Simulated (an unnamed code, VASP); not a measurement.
**Al: VASP beside the unnamed code**

```
Al
1.0
     1.43448    0.82819    4.62964
    -1.43448    0.82819    4.62964
     0.00000   -1.65639    4.62964
Al
2
Direct
  0.00000 0.00000 0.00000
  0.50000 0.50000 0.50000
```

Alike in both runs: functional PBE; k mesh 12 × 12 × 12; occupations gaussian, width 0.1 eV; no spin polarisation.

The unnamed code relaxed the structure, and its values are those at the end. VASP's run is a single point on that final structure, the one shown.

```csv
,VASP,unnamed code
version,VASP 6.6.1,unnamed code
potentials or method,"VASP PAW PBE potentials, release 64 (Al)","scalar-relativistic, plane waves, PAW"
plane-wave cutoff (eV),520,420
valence electrons in the cell,6,6
```

|  | VASP | unnamed code | unnamed code less VASP |
| --- | --- | --- | --- |
| gap on the k mesh at the Fermi level (eV) | none | none | - |
| pressure (GPa) | 0.0 | 0.0 | +0.04 |

A gap of «none» marks a metal or a gap that the smearing closes.

Cost of the runs:

|  | VASP | unnamed code |
| --- | --- | --- |
| wall time | not given | 6.6 s |
| run on | 1 core | 2 threads |
| processor | Intel Xeon Platinum 8259CL (Skylake/Cascade Lake) | Intel Xeon Platinum 8488C (Sapphire Rapids) |
| launch command | `mpirun -np 1 vasp_std > vasp.out` | `dft run input.yaml --threads 2 --pin off --max-ram 5120MiB --backend cpu --events-out ev --progress --plain --runs-dir out` |

Each run was timed once on a host shared with other jobs, which can slow it. The unnamed code's time covers its whole relaxation, of 7 steps. The unnamed code was a development build. These times show the scale of the cost.
